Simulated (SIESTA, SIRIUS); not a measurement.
Given: the input of a run of SIESTA 5.4.2 on NbB2. 

Contents of NbB2.fdf:

```
SystemName                      NbB2
SystemLabel                     NbB2
NumberOfSpecies                 2
NumberOfAtoms                   3
%block ChemicalSpeciesLabel
  1  41 Nb
  2   5 B
%endblock ChemicalSpeciesLabel

LatticeConstant                 1.0 Ang
%block LatticeVectors
     3.0860000000     0.0000000000     0.0000000000
    -1.5430000000     2.6725543961     0.0000000000
     0.0000000000     0.0000000000     3.3060000000
%endblock LatticeVectors
AtomicCoordinatesFormat         Fractional
%block AtomicCoordinatesAndAtomicSpecies
     0.0000000000     0.0000000000     0.0000000000  1  Nb
     0.6666666667     0.3333333333     0.5000000000  2  B
     0.3333333333     0.6666666667     0.5000000000  2  B
%endblock AtomicCoordinatesAndAtomicSpecies

%block kgrid.MonkhorstPack
   10   0   0  0.0
    0  10   0  0.0
    0   0   8  0.0
%endblock kgrid.MonkhorstPack
XC.Functional                   GGA
XC.Authors                      PBEsol
PAO.BasisSize                   DZP
PAO.EnergyShift                 0.003 Ry
Mesh.Cutoff                     800 Ry
OccupationFunction              FD
ElectronicTemperature           0.05 eV
MaxSCFIterations                120
SCF.MustConverge                false
SCF.Mixer.Method                Pulay
SCF.Mixer.Weight                0.25
SCF.Mixer.History               8
SCF.DM.Tolerance                5.0e-05
SCF.H.Tolerance                 1.0e-03 eV
WriteForces                     true
Charge.Mulliken                 end
Charge.Hirshfeld                end
Charge.Voronoi                  end
SaveRho                         true
SaveElectrostaticPotential      true
%block PAO.Basis
  Nb 5
  n=4 0 2
    3.366 0.000
  n=5 0 2
    9.113 0.000
  n=4 1 2
    3.905 0.000
  n=5 1 1
    9.113
  n=4 2 2
    7.312 0.000
%endblock PAO.Basis
```

Potentials or basis: PseudoDojo 0.4 standard (PBEsol files), converted to PSML, two zetas on semicore shells, DZP (energy shift 0.003 Ry; two zetas on semicore shells).

The run is started by

```console
$ siesta < NbB2.fdf > NbB2.out 2>&1
```

Task: What does the same run look like in SIRIUS 7.12.0? Potentials or basis there: PseudoDojo 0.4.1 PBEsol standard (scalar relativistic), cutoff 1127 eV.

Result: As run (cutoffs and basis follow the program's own potentials, and thresholds, step limits or extra output files can differ):

Contents of sirius.json:

```json
{
  "control": {
    "processing_unit": "cpu",
    "verbosity": 2,
    "num_bands_to_print": 17,
    "print_forces": true,
    "print_stress": true
  },
  "parameters": {
    "electronic_structure_method": "pseudopotential",
    "xc_functionals": ["XC_GGA_X_PBE_SOL", "XC_GGA_C_PBE_SOL"],
    "gk_cutoff": 9.1,
    "pw_cutoff": 18.2,
    "ngridk": [10, 10, 8],
    "shiftk": [0, 0, 0],
    "smearing": "fermi_dirac",
    "smearing_width": 0.0018374661,
    "num_bands": 17,
    "num_mag_dims": 0,
    "num_dft_iter": 100,
    "energy_tol": 1e-08,
    "density_tol": 1e-06
  },
  "iterative_solver": {
    "type": "davidson",
    "min_tolerance": 1e-10
  },
  "mixer": {
    "type": "anderson",
    "beta": 0.7,
    "max_history": 8
  },
  "settings": {
    "tol_ne": 1e-10,
    "pseudo_grid_cutoff": 6.5
  },
  "unit_cell": {
    "lattice_vectors": [
      [5.831694820595, 0.0, 0.0],
      [-2.915847410298, 5.050395861794, 0.0],
      [0.0, 0.0, 6.247434568013]
    ],
    "atom_coordinate_units": "lattice",
    "atom_types": ["Nb", "B"],
    "atom_files": {
      "B": "B.json",
      "Nb": "Nb.json"
    },
    "atoms": {
      "Nb": [
        [0.0, 0.0, 0.0]
      ],
      "B": [
        [0.6666666667, 0.3333333333, 0.5],
        [0.3333333333, 0.6666666667, 0.5]
      ]
    }
  }
}
```

Potentials or basis: PseudoDojo 0.4.1 PBEsol standard (scalar relativistic).

The run is started by

```bash
$ upf_to_json B.upf
$ upf_to_json Nb.upf
$ OMP_NUM_THREADS=1 sirius.scf --input=sirius.json --output=out.json --task=0
```

Both were run:

|  | SIESTA | SIRIUS |
| --- | --- | --- |
| Pressure | 2.8 GPa | 1.0 GPa |

Pressure is positive in compression.

Wall-clock times with 3 atoms in the input: PBEsol single point in SIESTA, 2.3 min on one thread of AMD EPYC 9R45 (Zen 5). The times give a sense of scale. The hosts were shared, so the times are rough.
